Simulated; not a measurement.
# Debugging a calculation of Al$_{3}$Cu

Intended: Al$_{3}$Cu, PBEsol, plane waves and PAW. The input:

```yaml
crystal:
  lattice:
    - [2.7784054294, 0.0, 0.0]
    - [0.0, 2.7784054294, 0.0]
    - [0.0, 0.0, 7.51340341]
  atoms:
    - { symbol: Al, position: [0.0, 0.0, 0.5] }
    - { symbol: Al, position: [0.5, 0.5, 0.22611551] }
    - { symbol: Al, position: [0.5, 0.5, 0.77388449] }
    - { symbol: Cu, position: [0.0, 0.0, 0.0] }
basis:
  ecutwfc: 420
kpoints:
  mp_grid: { grid: [16, 16, 6] }
hamiltonian:
  xc: pbesol
scf:
  occupations: { method: fixed }
output:
  forces: true
  stress: true
  eigenvalues: true
```

Command:

```bash
dft run input.yaml --threads 1 --pin off --max-ram 2560MiB --backend cpu --events-out ev --progress --plain --runs-dir out
```

From the log (HF is the Harris–Foulkes energy, dr2 the density residual in eV):

```text
Pseudopotential: Cu, paw, valence charge 19, recommended cutoff 420 eV (normal)
Crystal: 4 atoms, lattice volume = 58.000 Å³
Basis set: ecut = 420 eV, 1157 PW (Γ), exchange–correlation on 40×40×108 points (8 copies of the dense FFT grid, shifted against one another)
Bands: 18, of which v1, the nominal top of the filled ones, is band 14 counted from 1 (13 counted from 0)
Symmetry: 16 space group operations
Space group: P4/mmm (ITA 123), of the structure as read, at distance tolerance 3.9e-5 Å
k-points: 180 of 1536
PAW frozen core: Al, regenerated for the run's functional, and the local potential with it (the file was generated under x = pbe(κ = 0.804, μ = 0.2195), c = pbe(β = 0.0667))
PAW frozen core: Cu, regenerated for the run's functional, and the local potential with it (the file was generated under x = pbe(κ = 0.804, μ = 0.2195), c = pbe(β = 0.0667))
Initial density: superposition of atomic densities, corrected by the library's trained network
SCF iter   1: HF=-8161.447977 eV  Δρ=2.33e-2  dr2=4.65e-1
SCF iter   2: HF=-8162.117898 eV  Δρ=7.03e-2  dr2=7.04e0  recentre
SCF iter   3: HF=-8161.404381 eV  Δρ=2.77e-3  dr2=2.48e-2
SCF iter   4: HF=-8161.401248 eV  Δρ=1.72e-3  dr2=1.36e-3
   ...
SCF iter   7: HF=-8161.400904 eV  Δρ=3.17e-4  dr2=4.62e-5
SCF iter   8: HF=-8161.400998 eV  Δρ=5.58e-5  dr2=1.63e-6
SCF iter   9: F=-8161.400998 eV  HF=-8161.400998 eV  Δρ=2.18e-6  dr2=1.91e-9
WARN: a fill by count may have filled part of one level: at k-index 176 the highest filled band, 10.471846 eV, and the lowest empty band, 10.471846 eV, stand 7.105e-15 eV apart, within the solve's uncertainty, 3.162e-4 eV. If they are one level, whatever splits it, however little, can move the result …
SCF 1 converged in 9 iterations: F = -8161.400998 eV  dr2 = 1.91e-9
SCF converged after 9 iterations
Free energy (F): -8161.400998 eV
E sigma→0 (E₀):  -8161.400998 eV
Fermi energy:    14.820326 eV
--- Forces (eV/Å), atoms counted from 1 ---
  atom   1  Al     0.00000000     0.00000000     0.00000000
  atom   2  Al     0.00000000     0.00000000     0.50347819
  atom   3  Al     0.00000000     0.00000000    -0.50347819
  atom   4  Cu     0.00000000     0.00000000     0.00000000
--- Stress (GPa, compression-positive) ---
        1.850263       0.000000       0.000000
        0.000000       1.850263       0.000000
        0.000000       0.000000       2.188275
  P = ⅓ Tr σ = 1.9629 GPa (19.629 kbar)
```

Task: What is the cause?
A. A Hubbard U on a shell that the atom lacks
B. Fixed occupations on a metal
C. An atom listed twice
D. A relaxation cut at too few steps
E. A smearing wider than the gap allows

Result: B. Bands cross the Fermi level, so no fixed count of filled bands holds at every k-point. The cure is a smearing.

The change to the input:

```diff
 scf:
-  occupations: { method: fixed }
+  occupations: { method: gaussian, width: 0.1 }
```

Result of the mended run: a pressure of 0.92 GPa, no gap. The faulty run's energy lay 344 meV per atom higher. The faulty run also carried warnings: band overlap at count; metallic iterate.

The mended run took 14 s on 1 thread of Intel(R) Xeon(R) Platinum 8175M CPU @ 2.50GHz (Skylake/Cascade Lake) (shared host), peak memory 0.5 GiB.